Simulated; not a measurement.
YSb, 2 atoms in the cell. The structure is cubic, space group Fm-3m (No. 225). The conventional cell has a = 6.190 Å, b = 6.190 Å, c = 6.190 Å, α = 90.00°, β = 90.00°, γ = 90.00°. Sb (site symmetry m-3m) is surrounded by 6 Y at 3.10 Å. Y (site symmetry m-3m) is surrounded by 6 Sb at 3.10 Å. 

```yaml
Program: an electronic-structure code
Task: single point
Functional: PBEsol0
Potentials_or_basis: built-in PAW
Cutoff: "420 eV (not typed: the program's choice for these potentials)"
k_mesh: 4 × 4 × 4
Occupations: fermi-dirac, width 0.05 eV
Spin: no spin polarisation
```

Hardware: 1 × NVIDIA H100 80GB HBM3 with 2 threads of AMD EPYC 7R13 Processor (Zen 3), with other jobs on the host.

Question: How long does it take, and how much memory?

Answer: Wall time 7.9 s on 1 × NVIDIA H100 80GB HBM3 with 2 threads of AMD EPYC 7R13 Processor (Zen 3) (shared host), peak memory 1.8 GiB. Counts: scf iterations 15, plane waves 1139, k points 8, bands 17.
